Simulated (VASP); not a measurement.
# TiH2 (I4/mmm) in VASP: notebook, part 2 of 2

VASP 6.6.1. The steps go on from the part before.

## Step 5: Single point, PBE

File run.py:

```python
from ase.calculators.vasp import Vasp
from ase.dft.bandgap import bandgap
from ase.io import read

atoms = read('POSCAR')
calc = Vasp(
    directory='calc',
    xc='pbe',
    pp='PBE',
    setups='recommended',
    prec='Accurate',
    encut=520,
    ediff=1e-07,
    ismear=0,
    sigma=0.02,
    lreal=False,
    lasph=True,
    nelm=60,
    algo='Normal',
    isif=2,
    lwave=False,
    lcharg=False,
    kpts=[12, 12, 12],
    gamma=True,
    nbands=14,
)
atoms.calc = calc

print('energy (eV):', atoms.get_potential_energy())
print('free energy (eV):', atoms.get_potential_energy(force_consistent=True))
print('forces (eV/A):')
print(atoms.get_forces())
print('stress (eV/A^3, Voigt):', atoms.get_stress())
print('Fermi level (eV):', calc.get_fermi_level())
gap, top, bottom = bandgap(calc)
print('band gap (eV):', gap, 'from (spin, k, band)', top, 'to', bottom)
```

File POSCAR:

```
TiH2
1.0
   -1.5965000000      1.5965000000      2.1335000000
    1.5965000000     -1.5965000000      2.1335000000
    1.5965000000      1.5965000000     -2.1335000000
Ti H
1 2
Direct
    0.0000000000      0.0000000000      0.0000000000
    0.2500000000      0.7500000000      0.5000000000
    0.7500000000      0.2500000000      0.5000000000
```

Launch:

```bash
python run.py
```

Run time: 25 s. Hardware: 1 thread of Intel Xeon Platinum 8488C (Sapphire Rapids), shared host; peak memory 0.17 GiB.

The run converged. Its results:

- Free energy: -16.0792 eV
- Pressure: -1.1 GPa
- Band gap on the k mesh: none (metal or under the smearing width)

Stress tensor (GPa, compression positive):
```
-0.89  0.00  0.00
 0.00 -0.89  0.00
 0.00  0.00 -1.42
```

Levels at points of the mesh, in eV from the Fermi level:
| k point | band 4 | band 5 | band 6 | band 7 | band 8 | band 9 | band 10 | band 11 |
| --- | --- | --- | --- | --- | --- | --- | --- | --- |
| (0.00, 0.00, 0.00) | -33.32 | -10.50 | -0.33 | -0.33 | -0.05 | 0.53 | 1.27 | 1.68 |
| (0.50, 0.00, 0.00) | -33.36 | -7.27 | -5.16 | -0.36 | 0.08 | 2.18 | 2.36 | 4.75 |
| (0.50, 0.50, 0.00) | -33.44 | -5.73 | -5.47 | -2.99 | 2.23 | 2.36 | 2.54 | 6.80 |
| (0.50, 0.50, 0.50) | -33.49 | -6.24 | -4.70 | -2.91 | 2.35 | 2.41 | 2.41 | 7.12 |

## Step 6: Single point, BEEF-vdW, spin-orbit coupling, no magnetisation (atoms moved at random, drawn with an rms of 0.1 Å)

File INCAR:

```
SYSTEM = TiH2
  PREC = Accurate
  ENCUT = 520
  EDIFF = 1E-7
  ISMEAR = -5
  SIGMA = 0.05
  LREAL = .False.
  LASPH = .True.
  NELM = 60
  ALGO = Normal
  ISIF = 2
  LWAVE = .False.
  LCHARG = .True.
  LNONCOLLINEAR = .True.
  MAGMOM = 0 0 0 0 0 0 0 0 0
  LORBIT = 11
  LSORBIT = .True.
  GGA_COMPAT = .False.
  LMAXMIX = 6
  GGA = BF
  LUSE_VDW = .True.
  ZAB_VDW = -1.8867
  LVHAR = .True.
```

File KPOINTS:

```
regular mesh
0
Gamma
  9 9 9
  0 0 0
```

File POSCAR:

```
TiH2
1.0
   -1.5965000000      1.5965000000      2.1335000000
    1.5965000000     -1.5965000000      2.1335000000
    1.5965000000      1.5965000000     -2.1335000000
Ti H
1 2
Direct
   -0.0009430000      0.0188820000     -0.0039740000
    0.2492010000      0.7349610000      0.4825170000
    0.7378390000      0.2631380000      0.4806690000
```

Potentials or basis: VASP PAW PBE potentials, release 64 (Ti_sv, H).

Launch:

```bash
cat potpaw_PBE.64/Ti_sv/POTCAR potpaw_PBE.64/H/POTCAR > POTCAR
mpirun -np 1 vasp_ncl > vasp.out
```

OUTCAR:

```text
SYSTEM = TiH2
   PREC = Accurate
   ENCUT = 520
   EDIFF = 1E-7
   ISMEAR = -5
   LREAL = .False.
   LASPH = .True.
   NELM = 60
   ISIF = 2
   LNONCOLLINEAR = .True.
   LORBIT = 11
   LSORBIT = .True.
   GGA = BF

 ion  position               nearest neighbor table
   1  0.999  0.019  0.996-   2 1.83   3 1.89
   2  0.249  0.735  0.483-   1 1.83
   3  0.738  0.263  0.481-   1 1.89

  LATTYP: Found a body centered tetragonal cell.
 ALAT       =     3.1930000000
 C/A-ratio  =     1.3363607892

  Lattice vectors:

 A1 = (  -1.5965000000,   1.5965000000,   2.1335000000)
 A2 = (   1.5965000000,  -1.5965000000,   2.1335000000)
 A3 = (   1.5965000000,   1.5965000000,  -2.1335000000)

Analysis of symmetry for initial positions (statically):
=====================================================================
 Subroutine PRICEL returns:
 Original cell was already a primitive cell.

 Routine SETGRP: Setting up the symmetry group for a
 body centered tetragonal supercell.

 Subroutine GETGRP returns: Found  1 space group operations
 (whereof  1 operations were pure point group operations)
 out of a pool of 16 trial point group operations.
[... 842 lines left out ...]
    -0.0000551    -0.0000725    -0.0001413     0.0000000    -0.0000543
    -0.0001758    -0.0000567     0.0000000    -0.0000543     0.0000000
 l=   3
     0.0000000     0.0000000     0.0000000     0.0000000     0.0000000     0.0000000     0.0000000
     0.0000000     0.0000000     0.0000000     0.0000000     0.0000000     0.0000000     0.0000000
     0.0000000     0.0000000     0.0000000     0.0000000     0.0000000     0.0000000     0.0000000
     0.0000000     0.0000000     0.0000000     0.0000000     0.0000000     0.0000000     0.0000000
[... 29 lines left out ...]
 l=   2
     0.0000000     0.0000000     0.0000000     0.0000000     0.0000000
     0.0000000     0.0000000     0.0000000     0.0000000     0.0000000
     0.0000000     0.0000000     0.0000000     0.0000000     0.0000000
     0.0000000     0.0000000     0.0000000     0.0000000     0.0000000
     0.0000000     0.0000000     0.0000000     0.0000000     0.0000000
 l=   3
     0.0000000     0.0000000     0.0000000     0.0000000     0.0000000     0.0000000     0.0000000
     0.0000000     0.0000000     0.0000000     0.0000000     0.0000000     0.0000000     0.0000000
     0.0000000     0.0000000     0.0000000     0.0000000     0.0000000     0.0000000     0.0000000
     0.0000000     0.0000000     0.0000000     0.0000000     0.0000000     0.0000000     0.0000000
     0.0000000     0.0000000     0.0000000     0.0000000     0.0000000     0.0000000     0.0000000
     0.0000000     0.0000000     0.0000000     0.0000000     0.0000000     0.0000000     0.0000000
     0.0000000     0.0000000     0.0000000     0.0000000     0.0000000     0.0000000     0.0000000

 total charge

# of ion       s       p       d       tot
------------------------------------------
    1        2.153   6.155   1.975  10.284
    2        0.599   0.018   0.000   0.617
    3        0.598   0.018   0.000   0.616
--------------------------------------------------
tot          3.351   6.190   1.975  11.517

 magnetization (x)

# of ion       s       p       d       tot
------------------------------------------
    1        0.000   0.000   0.000   0.000
    2        0.000   0.000   0.000   0.000
    3        0.000   0.000   0.000   0.000
--------------------------------------------------
tot          0.000   0.000   0.000   0.000

 magnetization (y)

# of ion       s       p       d       tot
------------------------------------------
    1       -0.000   0.000  -0.000  -0.000
    2       -0.000  -0.000   0.000  -0.000
    3       -0.000  -0.000   0.000  -0.000
--------------------------------------------------
tot         -0.000  -0.000  -0.000  -0.000

 magnetization (z)

# of ion       s       p       d       tot
------------------------------------------
    1        0.000  -0.000   0.000   0.000
    2        0.000   0.000   0.000   0.000
    3        0.000   0.000   0.000   0.000
--------------------------------------------------
tot          0.000   0.000   0.000   0.000
```

OSZICAR:

```text
N       E                     dE             d eps       ncg     rms          rms(c)
DAV:   1     0.148595327400E+03    0.14860E+03   -0.70021E+03 32092   0.152E+03
DAV:   2    -0.123076154108E+01   -0.14983E+03   -0.14582E+03 32872   0.445E+02
DAV:   3    -0.148801484527E+02   -0.13649E+02   -0.13492E+02 56196   0.122E+02
DAV:   4    -0.155321163549E+02   -0.65197E+00   -0.65002E+00 41246   0.227E+01
DAV:   5    -0.155597901483E+02   -0.27674E-01   -0.27665E-01 45498   0.350E+00    0.128E+01
DAV:   6    -0.133450790956E+02    0.22147E+01   -0.65108E+00 37918   0.354E+01    0.301E+00
DAV:   7    -0.132653268659E+02    0.79752E-01   -0.74444E-01 45372   0.642E+00    0.164E+00
DAV:   8    -0.132564870903E+02    0.88398E-02   -0.83184E-02 39346   0.433E+00    0.705E-01
DAV:   9    -0.132573301509E+02   -0.84306E-03   -0.14199E-02 40906   0.135E+00    0.189E-01
DAV:  10    -0.132571952384E+02    0.13491E-03   -0.14510E-03 40728   0.502E-01    0.895E-02
DAV:  11    -0.132572314484E+02   -0.36210E-04   -0.23257E-04 39538   0.185E-01    0.147E-02
DAV:  12    -0.132572281696E+02    0.32788E-05   -0.30520E-05 41700   0.804E-02    0.141E-02
DAV:  13    -0.132572266644E+02    0.15052E-05   -0.15102E-06 43344   0.125E-02    0.184E-03
DAV:  14    -0.132572263936E+02    0.27074E-06   -0.62491E-08 24656   0.462E-03    0.997E-04
DAV:  15    -0.132572264797E+02   -0.86105E-07   -0.94335E-09 16470   0.192E-03
   1 F= -.13257226E+02 E0= -.13257226E+02  d E =0.000000E+00  mag=     0.0000    -0.0000     0.0000
```

It took 12 min on 1 thread of Intel Xeon Platinum 8488C (Sapphire Rapids), shared host; peak memory 0.76 GiB.

What came out:

```
Free energy                                           : -13.2572 eV
Pressure                                              : -0.3 GPa
Largest force                                         : 0.534 eV/Å
Valence electrons inside the program's atomic spheres : Ti 10.28; H 0.62
```

Forces in eV/Å, atoms in the order of the input:
```
Ti  -0.418 -0.030 -0.259
H    0.421 -0.169  0.282
H   -0.003  0.199 -0.023
```

Stress tensor (GPa, compression positive):
```
 1.32 -0.02  2.13
-0.02 -1.57  1.59
 2.13  1.59 -0.74
```

Caveat: the PAW data sets were made with another functional, which shifts forces and pressure a little.

## Step 7: The reference run

An earlier run on the cell as given: functional PBE; potentials or basis VASP PAW PBE potentials, release 64 (Ti_sv, H); cutoff 520 eV; k mesh 12 × 12 × 12; occupations fermi-dirac, width 0.05 eV; no spin polarisation.

- Pressure: -1.0 GPa
- Band gap on the k mesh: none (metal or under the smearing width)

## Step 8: Overview

| level | potentials or basis | spin | cell | k mesh | cutoff (eV) | smearing | other keys | gap on the mesh (eV) | pressure (GPa) |
| --- | --- | --- | --- | --- | --- | --- | --- | --- | --- |
| LDA | VASP PAW LDA potentials, release 64 (Ti, H) | off | as given | 12 × 12 × 12 | 500 | gaussian 0.05 eV | - | none | -8.7 |
| PBE | VASP PAW PBE potentials, release 64 (Ti_sv, H) | off | as given | 12 × 12 × 12 | 520 | gaussian 0.02 eV | - | none | -1.1 |
| BEEF-vdW | VASP PAW PBE potentials, release 64 (Ti_sv, H) | SOC, no magnetisation | atoms moved at random, drawn with an rms of 0.1 Å | 9 × 9 × 9 | 520 | tetrahedron | LMAXMIX = 6 | - | -0.3 |
| PBE | VASP PAW PBE potentials, release 64 (Ti_sv, H) | off | as given | 12 × 12 × 12 | 520 | fermi-dirac 0.05 eV | - | none | -1.0 |

Alike in all rows: task single point.

Caveats: the PAW data sets were made with another functional, which shifts forces and pressure a little (some runs).

Absolute energies hang on the potentials; compare differences alone.
